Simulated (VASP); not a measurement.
# VO2 (C2/m) in VASP: further runs, part 2 of 2

VASP 6.6.1. The steps go on from the part before.

### 3 Single point, PBE, collinear spin, typed start

Input file INCAR:

```
SYSTEM = VO2
PREC = Accurate
ENCUT = 520
EDIFF = 1E-7
ISMEAR = 0
SIGMA = 0.1
LREAL = .False.
LASPH = .True.
NELM = 150
ALGO = Normal
ISIF = 2
LWAVE = .False.
LCHARG = .True.
ISPIN = 2
MAGMOM = 0.9 0 0
LORBIT = 11
LMAXMIX = 4
GGA = PE
LELF = .True.
LVHAR = .True.
NBANDS = 24
```

Input file KPOINTS:

```
regular mesh
0
Gamma
  2 2 1
  0 0 0
```

Input file POSCAR:

```
VO2
1.0
    2.5120750000     -1.5335970000      0.0000000000
    2.5120750000      1.5335970000      0.0000000000
   -1.5529080000      0.0000000000      4.8032290000
V O
1 2
Direct
    0.0000000000      0.0000000000      0.0000000000
    0.7383290000      0.7383290000      0.2010800000
    0.2616710000      0.2616710000      0.7989200000
```

Potentials or basis: VASP PAW PBE potentials, release 64 (V_sv, O).

The run is started by

```bash
$ cat potpaw_PBE.64/V_sv/POTCAR potpaw_PBE.64/O/POTCAR > POTCAR
$ mpirun -np 1 vasp_std > vasp.out
```

OUTCAR:

```text
SYSTEM = VO2
   PREC = Accurate
   ENCUT = 520
   EDIFF = 1E-7
   ISMEAR = 0
   LREAL = .False.
   LASPH = .True.
   NELM = 150
   ISIF = 2
   ISPIN = 2
   LORBIT = 11
   GGA = PE

 ion  position               nearest neighbor table
   1  0.000  0.000  0.000-   2 1.89   3 1.89   2 2.02   2 2.02   3 2.02   3 2.02
   2  0.738  0.738  0.201-   1 1.89   1 2.02   1 2.02
   3  0.262  0.262  0.799-   1 1.89   1 2.02   1 2.02

  LATTYP: Found a base centered monoclinic cell.
 ALAT       =     5.0241500000
 B/A-ratio  =     0.6104901327
 C/A-ratio  =     1.0047515682
 COS(beta)  =    -0.3076269909

  Lattice vectors:

 A1 = (   2.5120750000,  -1.5335970000,   0.0000000000)
 A2 = (   2.5120750000,   1.5335970000,   0.0000000000)
 A3 = (  -1.5529080000,   0.0000000000,   4.8032290000)

Analysis of symmetry for initial positions (statically):
=====================================================================
 Subroutine PRICEL returns:
 Original cell was already a primitive cell.

 Routine SETGRP: Setting up the symmetry group for a
 base centered monoclinic supercell.

 Subroutine GETGRP returns: Found  4 space group operations
 (whereof  4 operations were pure point group operations)
 out of a pool of  4 trial point group operations.

The static configuration has the point symmetry C_2h.

Analysis of symmetry for dynamics (positions and initial velocities):
=====================================================================
 Subroutine PRICEL returns:
 Original cell was already a primitive cell.

 Routine SETGRP: Setting up the symmetry group for a
 base centered monoclinic supercell.

 Subroutine GETGRP returns: Found  4 space group operations
 (whereof  4 operations were pure point group operations)
 out of a pool of  4 trial point group operations.

The dynamic configuration has the point symmetry C_2h.

Analysis of structural, dynamic, and magnetic symmetry:
=====================================================================
[... 136 lines left out ...]
  free energy    TOTEN  =       -25.05655964 eV

  energy without entropy =      -25.04245489  energy(sigma->0) =      -25.04950726

 E-fermi :   3.2157     XC(G=0): -10.1998

 val. band max:        3.2156945152   @ k =   0.5000  -0.0000   0.0000
 cond. band min:       3.6025048672   @ k =   0.5000  -0.0000   0.0000
 fundamental gap:      0.3868103520
 Fermi energy:         3.2156945246

 spin component 1

 k-point     1 :       0.0000    0.0000    0.0000
  band No.  band energies     occupation
      1     -62.7808      1.00000
      2     -36.5755      1.00000
      3     -36.4527      1.00000
      4     -36.4114      1.00000
      5     -15.7938      1.00000
      6     -13.8621      1.00000
[... 70 lines left out ...]
     23      22.0172      0.00000
     24      23.8617      0.00000
 Fermi energy:         3.2156945246

 spin component 2

 k-point     1 :       0.0000    0.0000    0.0000
  band No.  band energies     occupation
      1     -61.6712      1.00000
      2     -35.6813      1.00000
      3     -35.2444      1.00000
      4     -35.2226      1.00000
      5     -15.8254      1.00000
      6     -13.9281      1.00000
[... 70 lines left out ...]
     23      22.1550      0.00000
     24      24.3136      0.00000

------------------------ aborting loop because EDIFF is reached ----------------------------------------

  FORCE on cell =-STRESS in cart. coord.  units (eV):
  Direction    XX          YY          ZZ          XY          YZ          ZX
  --------------------------------------------------------------------------------------
  -------------------------------------------------------------------------------------
  Total       -1.0810831     -2.2713293     -0.8950831      0.0000000      0.0000000     -0.1512507
  in kB      -46.8017950    -98.3294362    -38.7495632      0.0000000      0.0000000     -6.5478803
  external PRESSURE =     -61.2935981 kB  Pullay stress =       0.0000000 kB

 VOLUME and BASIS-vectors are now :
 -----------------------------------------------------------------------------
  energy-cutoff  :      520.00
  volume of cell :       37.01
      direct lattice vectors                 reciprocal lattice vectors
     2.512075000 -1.533597000  0.000000000     0.199038643 -0.326030893  0.064350191
     2.512075000  1.533597000  0.000000000     0.199038643  0.326030893  0.064350191
    -1.552908000  0.000000000  4.803229000     0.000000000  0.000000000  0.208193280

 POSITION                                       TOTAL-FORCE (eV/Angst)
 -----------------------------------------------------------------------------------
      0.00000      0.00000      0.00000         0.000000      0.000000      0.000000
      3.39722      0.00000      0.96583        -0.395810      0.000000     -0.555501
      0.07403      0.00000      3.83740         0.395810      0.000000      0.555501
 -----------------------------------------------------------------------------------
    total drift:                                0.000000      0.000000     -0.000000

  FREE ENERGIE OF THE ION-ELECTRON SYSTEM (eV)
  ---------------------------------------------------
  free  energy   TOTEN  =       -25.0565596437 eV

  energy  without entropy=      -25.0424548854  energy(sigma->0) =      -25.04950726

 total charge

# of ion       s       p       d       tot
------------------------------------------
    1        2.221   6.336   2.820  11.376
    2        1.571   3.442   0.000   5.013
    3        1.571   3.442   0.000   5.013
--------------------------------------------------
tot          5.362  13.220   2.820  21.402

 magnetization (x)

# of ion       s       p       d       tot
------------------------------------------
    1        0.005   0.011   1.027   1.043
    2       -0.002  -0.050   0.000  -0.052
    3       -0.002  -0.050   0.000  -0.052
--------------------------------------------------
tot          0.002  -0.089   1.027   0.940
```

It took 22 s on 1 thread of Intel Xeon Platinum 8488C (Sapphire Rapids), shared host; peak memory 0.17 GiB.

What came out:

```
Free energy                                           : -25.0566 eV
Pressure                                              : -6.1 GPa
Largest force                                         : 0.682 eV/Å
Band gap on the k mesh                                : none (metal or under the smearing width)
Net moment                                            : 1.00 μB per cell
Site moments                                          : V +1.04; O -0.05 μB
Valence electrons inside the program's atomic spheres : V 11.38; O 5.01
```

Forces in eV/Å, atoms in the order of the input:
```
V    0.000  0.000  0.000
O   -0.396  0.000 -0.556
O    0.396  0.000  0.556
```

Levels at points of the mesh, in eV from the Fermi level:
Spin up:
```
           k point  band 10  band 11  band 12  band 13  band 14  band 15  band 16  band 17
(0.00, 0.00, 0.00)    -1.57    -1.48    -1.37    -0.54    -0.46     1.42     3.82     4.21
(0.50, 0.00, 0.00)    -3.59    -2.57    -2.12     0.00     0.39     0.72     3.09     4.04
(0.50, 0.50, 0.00)    -3.22    -3.04    -2.00    -0.36     0.43     0.83     3.66     3.68
```
Spin down:
```
           k point  band 9  band 10  band 11  band 12  band 13  band 14  band 15  band 16
(0.00, 0.00, 0.00)   -5.06    -1.66    -1.55    -1.45     0.72     0.86     2.41     4.14
(0.50, 0.00, 0.00)   -4.19    -3.42    -2.60    -2.18     1.13     1.58     1.81     3.56
(0.50, 0.50, 0.00)   -4.07    -3.07    -3.03    -2.05     0.96     1.45     1.73     4.17
```

Caveat: the k mesh is coarse (spacing up to 1.31 Å⁻¹), so the values aren't converged; semilocal functionals often make such compounds metallic where correlation or magnetic order opens a gap, which also shifts bond lengths. With open d or f shells a metallic result of PBE can be an artefact of self-interaction; +U or a hybrid may open a gap.
